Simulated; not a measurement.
A first try at an equation of state with a fit of CoTe, space group P6_3/mmc, using the program through its Python package.

`cote.py`:
```python
# -*- coding: utf-8 -*-
"""Bulk modulus of CoTe from an E(V) curve."""

import dft as az
from ase.eos import EquationOfState
from ase.units import GPa
import numpy as np

VECTORS = np.array([
    [3.886, 0.0, 0.0],
    [-1.943, 3.36537, 0.0],
    [0.0, 0.0, 5.36],
])
SITES = [
    ("Co", [0.0, 0.0, 0.0], 2.5),
    ("Co", [0.0, 0.0, 0.5], 2.5),
    ("Te", [1 / 3, 2 / 3, 0.25], 0.0),
    ("Te", [2 / 3, 1 / 3, 0.75], 0.0),
]


def crystal_on(cell):
    crystal = az.Crystal(lattice=az.Lattice.of(cell))
    for symbol, position, moment in SITES:
        crystal = crystal.atom(symbol, position, moment=moment or None)
    return crystal


def main():
    # uniform scaling of the cell
    volumes, energies = [], []
    for scale in np.linspace(0.9, 1.1, 9):
        cell = VECTORS * scale ** (1 / 3)
        calc = (
            crystal_on(cell).calculation()
            .functional("pbesol")
            .basis(420)  # plane waves up to this kinetic energy
            .occupations(az.OccupationsMethod.FERMI_DIRAC, width=150 * az.meV)  # the run then minimises F = E - TS
            .spin("collinear")  # two spin channels
            .scf(max_iterations=2)
            .kpoints(7, 7, 5)
        )
        r = calc.run().report
        volumes.append(abs(np.linalg.det(cell)) / len(SITES))
        energies.append(r["free_energy_ev"] / len(SITES))
        print(f"V = {volumes[-1]:8.4f} A^3/atom  F = {energies[-1]:.5f} eV/atom")

    eos = EquationOfState(volumes, energies, eos="vinet")
    v0, e0, bulk = eos.fit()
    print(f"V0 = {v0:.4f} A^3/atom, E0 = {e0:.5f} eV/atom, B = {bulk / GPa:.1f} GPa")


if __name__ == "__main__":
    main()
```

```console
$ python cote.py
DeckWarning: crystal.lattice, of which some number shows no typed digit to judge by, misses the space group found at crystal.symmetry.tolerance 1.0e-5 by more than rounding, which is why this is a warning: the operation that it misses by the most changes a squared length by the fraction 2.43e-6, and from 1e-6 on that is taken for a strain and not for rounding. The run uses the lattice that is a stretch of the typed one, with no rotation, onto the one that keeps every operation to a double's rounding (on a very oblique basis the stretch itself rounds by more); the deck's lattice vector that moved farthest moved by 2.63e-6 Å. To run the lattice as typed, set crystal.symmetry.tolerance under 2.42e-6, the least fraction by which an operation that the lattice misses changes a squared length (the same key also sets how far an atom may lie from its image, so lowering it can lose operations that the atoms keep only within it), or set crystal.symmetry.detect: false (a key that needs symmetry detection or time reversal refuses this as the deck is read). crystal.lattice made exact, in Å and degrees: [[3.75188911802793, 0.0, 0.0], [-1.875944559013965, 3.2492312883945793, 0.0], [0.0, 0.0, [...]
Traceback (most recent call last):
  File "cote.py", line 54, in <module>
    main()
    ~~~~^^
  File "cote.py", line 43, in main
    r = calc.run().report
        ~~~~~~~~^^
  ...
dft.NonConvergedError: did not converge after 2 iterations: magnetization_residual = 7.74e0 (threshold 1.00e-7), under the density mixer `msr1`, which `scf.mixing.algorithm: auto` chose by the deck's other keys (type `scf.mixing.algorithm: msr1` to keep it); raise `scf.max_iter`, which need not help a stalled SCF, or adjust the mixing (`scf.mixing`) or, under a smearing, its width (`scf.occupations.width`, in either direction: another width is another result); this SCF holds its density and magnetisation to the symmetry operations that it keeps, and cannot end on a state that breaks one of them: if the state sought breaks one, re-run with `crystal.symmetry.detect: false`, without `crystal.symmetry.time_reversal: true`, on a non-collinear deck whose state breaks time reversal, with `crystal.symmetry.time_reversal: false` beside it (there exact exchange or a DFT+U term alone can polarise the run; a magnetic state wants starting moments), where the deck allows it (that run may end on another state, and need not converge either); the iterations of this SCF solved its open shells (`scf.mixing.spin_hold`): under `scf.lower_state_search: off` none does, but the run then seeks no lower [...]
$ echo $?
1
```
(Warnings from the package without file and line, shortened; library frames cut from the traceback.)

Find the fault and give the corrected script.

The fault: the SCF is allowed too few iterations. Mended:

The script, `cote.py`:
```python
# -*- coding: utf-8 -*-
"""Bulk modulus of CoTe from an E(V) curve."""

import dft as az
from ase.eos import EquationOfState
from ase.units import GPa
import numpy as np

VECTORS = np.array([
    [3.886, 0.0, 0.0],
    [-1.943, 3.36537, 0.0],
    [0.0, 0.0, 5.36],
])
SITES = [
    ("Co", [0.0, 0.0, 0.0], 2.5),
    ("Co", [0.0, 0.0, 0.5], 2.5),
    ("Te", [1 / 3, 2 / 3, 0.25], 0.0),
    ("Te", [2 / 3, 1 / 3, 0.75], 0.0),
]


def crystal_on(cell):
    crystal = az.Crystal(lattice=az.Lattice.of(cell))
    for symbol, position, moment in SITES:
        crystal = crystal.atom(symbol, position, moment=moment or None)
    return crystal


def main():
    # uniform scaling of the cell
    volumes, energies = [], []
    for scale in np.linspace(0.9, 1.1, 9):
        cell = VECTORS * scale ** (1 / 3)
        calc = (
            crystal_on(cell).calculation()
            .functional("pbesol")
            .basis(420)  # plane waves up to this kinetic energy
            .occupations(az.OccupationsMethod.FERMI_DIRAC, width=150 * az.meV)  # the run then minimises F = E - TS
            .spin("collinear")  # two spin channels
            .kpoints(7, 7, 5)
        )
        r = calc.run().report
        volumes.append(abs(np.linalg.det(cell)) / len(SITES))
        energies.append(r["free_energy_ev"] / len(SITES))
        print(f"V = {volumes[-1]:8.4f} A^3/atom  F = {energies[-1]:.5f} eV/atom")

    eos = EquationOfState(volumes, energies, eos="vinet")
    v0, e0, bulk = eos.fit()
    print(f"V0 = {v0:.4f} A^3/atom, E0 = {e0:.5f} eV/atom, B = {bulk / GPa:.1f} GPa")


if __name__ == "__main__":
    main()
```

The mended script runs so:

Output of `python cote.py`:
```text
DeckWarning: crystal.lattice, of which some number shows no typed digit to judge by, misses the space group found at crystal.symmetry.tolerance 1.0e-5 by more than rounding, which is why this is a warning: the operation that it misses by the most changes a squared length by the fraction 2.43e-6, and from 1e-6 on that [...]
RunWarning: the starting moments were not kept: the SCF closed with an absolute magnetisation of 1.4e-6 μB, where they sum to 5 μB in size (2 sites). That is at most 0.1 of that sum. Measured as dr2_m measures the in/out step, that magnetisation stands 2.2e-12 eV from none, at or under the dr2_threshold of 1.0e-7 eV: [...]
V =  15.7719 A^3/atom  F = -5997.36288 eV/atom
V =  16.2100 A^3/atom  F = -5997.38293 eV/atom
V =  16.6481 A^3/atom  F = -5997.39143 eV/atom
V =  17.0862 A^3/atom  F = -5997.39003 eV/atom
V =  17.5243 A^3/atom  F = -5997.38017 eV/atom
V =  17.9624 A^3/atom  F = -5997.36307 eV/atom
V =  18.4005 A^3/atom  F = -5997.33978 eV/atom
V =  18.8386 A^3/atom  F = -5997.31123 eV/atom
V =  19.2767 A^3/atom  F = -5997.27820 eV/atom
V0 = 16.7987 A^3/atom, E0 = -5997.39199 eV/atom, B = 131.3 GPa
```
(Warnings from the package without file and line, shortened, repeats left out.)

Notes:
- Absolute energies stand on the zero of these potentials, so only differences at equal settings mean something.
- The SCF didn't keep the moments it started from (some shrank, vanished or turned); what is printed is the state reached.
- Shape and fractional positions are held along the curve, so the bulk modulus is an upper value where they are free to relax.
- The mesh is modest for a metal, so energies can be off by several to tens of meV an atom and pressures by half a GPa or more; differences at equal mesh fare better.
- A Fermi-Dirac width this large means warm electrons, whose thermal share enters the free energy.
- Of the deposited cell: the entry's cell lengths or inner coordinates differ somewhat from later room-temperature determinations.
- The starting cell is as deposited in a crystallographic database; the results hold for this polymorph, which needn't be the stable one.
- Wall time of the script: 6.6 min on 1 thread of Arm Neoverse N1, with other jobs on the host, peak memory 0.88 GiB.
